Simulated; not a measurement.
Debugging a calculation of Hf2S

Someone meant to compute Hf2S with PBEsol, plane waves and PAW and wrote this input.

```yaml
crystal:
  lattice:
    - [3.3742737662, 0.0, 0.0]
    - [-1.6871368831, 2.9222068008, 0.0]
    - [0.0, 0.0, 11.71740703]
  atoms:
    - { symbol: Hf, position: [1.6871, 0.9741, 10.5435] }
    - { symbol: Hf, position: [0.0, 1.9481, 4.6848] }
    - { symbol: Hf, position: [1.6871, 0.9741, 7.0327] }
    - { symbol: Hf, position: [0.0, 1.9481, 1.1739] }
    - { symbol: S, position: [0.0, 0.0, 8.7881] }
    - { symbol: S, position: [0.0, 0.0, 2.9294] }
basis:
  ecutwfc: 420
kpoints:
  mp_grid: { grid: [6, 6, 2] }
hamiltonian:
  xc: pbesol
scf:
  occupations: { method: gaussian, width: 0.1 }
  max_iter: 65
output:
  forces: true
  stress: true
  eigenvalues: true
```

Command:

```bash
dft run input.yaml --threads 1 --pin off --max-ram 2560MiB --backend cpu --events-out ev --progress --plain --runs-dir out
```

The program printed (HF is the Harris–Foulkes energy, dr2 the density residual in eV):

```text
Pseudopotential: Hf, paw, valence charge 26, recommended cutoff 420 eV (normal)
Pseudopotential: S, paw, valence charge 6, recommended cutoff 420 eV (normal)
Crystal: 6 atoms, lattice volume = 115.537 Å³
Basis set: ecut = 420 eV, 2271 PW (Γ), exchange–correlation on 48×48×160 points (8 copies of the dense FFT grid, shifted against one another)
Bands: 70, of which v1, the nominal top of the filled ones, is band 58 counted from 1 (57 counted from 0)
Symmetry: 1 space group operations
Space group: P1 (ITA 1), of the structure as read, at distance tolerance 4.9e-5 Å
k-points: 40 of 72 (time reversal used)
PAW frozen core: Hf, regenerated for the run's functional, and the local potential with it (the file was generated under x = pbe(κ = 0.804, μ = 0.2195), c = pbe(β = 0.0667))
PAW frozen core: S, regenerated for the run's functional, and the local potential with it (the file was generated under x = pbe(κ = 0.804, μ = 0.2195), c = pbe(β = 0.0667))
Initial density: superposition of atomic densities, corrected by the library's trained network
SCF iter   1: HF=-76683.672381 eV  Δρ=3.94e0  dr2=7.35e4
SCF iter   2: HF=-144278.052326 eV  Δρ=5.23e0  dr2=1.25e5
SCF iter   3: HF=-106211.502253 eV  Δρ=4.18e0  dr2=1.21e5
SCF iter   4: HF=-73747.086295 eV  Δρ=3.35e0  dr2=5.11e4
   ...
SCF iter  25: HF=-64085.675300 eV  Δρ=4.34e-5  dr2=4.79e-6
SCF iter  26: HF=-64085.675302 eV  Δρ=1.26e-5  dr2=4.28e-7
SCF iter  27: F=-64085.675302 eV  HF=-64085.675302 eV  Δρ=5.96e-6  dr2=5.02e-8
SCF 1 converged in 27 iterations: F = -64085.675302 eV  dr2 = 5.02e-8
SCF converged after 27 iterations
Free energy (F): -64085.675302 eV
E sigma→0 (E₀):  -64085.661955 eV
Entropy (-TS):   -0.026694 eV (-4.449 meV/atom)
Fermi energy:    17.059330 eV
--- Forces (eV/Å), atoms counted from 1 ---
  atom   1  Hf    -6.96639957     0.47129810   -12.00559460
  atom   2  Hf    23.51644247   -28.48177232  -212.96594630
  atom   3  Hf   -38.90149727    -2.05465250    26.71688891
  atom   4  Hf     7.14897020    -0.45172278    13.87319961
  atom   5  S    -15.98838278    27.91106142   205.62464001
  atom   6  S     31.19071127     2.60582146   -21.24379447
--- Stress (GPa, compression-positive) ---
       63.923112      -0.714483     -49.990805
       -0.714482      -3.900198      40.858237
      -49.990798      40.858234     541.565099
  P = ⅓ Tr σ = 200.5293 GPa (2005.293 kbar)
```

Question: Which fault does the input hold?
A. An SCF threshold too tight for the iterations allowed
B. Fixed occupations on a metal
C. An atom left out of the cell, with fixed occupations
D. A Hubbard U on a shell that the atom lacks
E. Cartesian positions typed as fractional ones

Answer: E. The positions, taken modulo the cell, no longer form the crystal. The cure is fractional positions.

The change to the input (which also takes the mesh and iteration limit of the reference run):

```diff
 crystal:
   atoms:
-    - { symbol: Hf, position: [1.6871, 0.9741, 10.5435] }
-    - { symbol: Hf, position: [0.0, 1.9481, 4.6848] }
-    - { symbol: Hf, position: [1.6871, 0.9741, 7.0327] }
-    - { symbol: Hf, position: [0.0, 1.9481, 1.1739] }
-    - { symbol: S, position: [0.0, 0.0, 8.7881] }
-    - { symbol: S, position: [0.0, 0.0, 2.9294] }
+    - { symbol: Hf, position: [0.66666667, 0.33333333, 0.89981164] }
+    - { symbol: Hf, position: [0.33333333, 0.66666667, 0.39981164] }
+    - { symbol: Hf, position: [0.66666667, 0.33333333, 0.60018836] }
+    - { symbol: Hf, position: [0.33333333, 0.66666667, 0.10018836] }
+    - { symbol: S, position: [0.0, 0.0, 0.75] }
+    - { symbol: S, position: [0.0, 0.0, 0.25] }
 kpoints:
-  mp_grid: { grid: [6, 6, 2] }
+  mp_grid: { grid: [12, 12, 4] }
 scf:
-  max_iter: 65
```

Result of the mended run: a pressure of -2.84 GPa, a largest force of 0.195 eV/Å. The faulty run's energy lay 13.81 eV per atom higher.

The mended run took 27 s on 1 thread of Arm Neoverse V2, on a shared host, peak memory 0.57 GiB.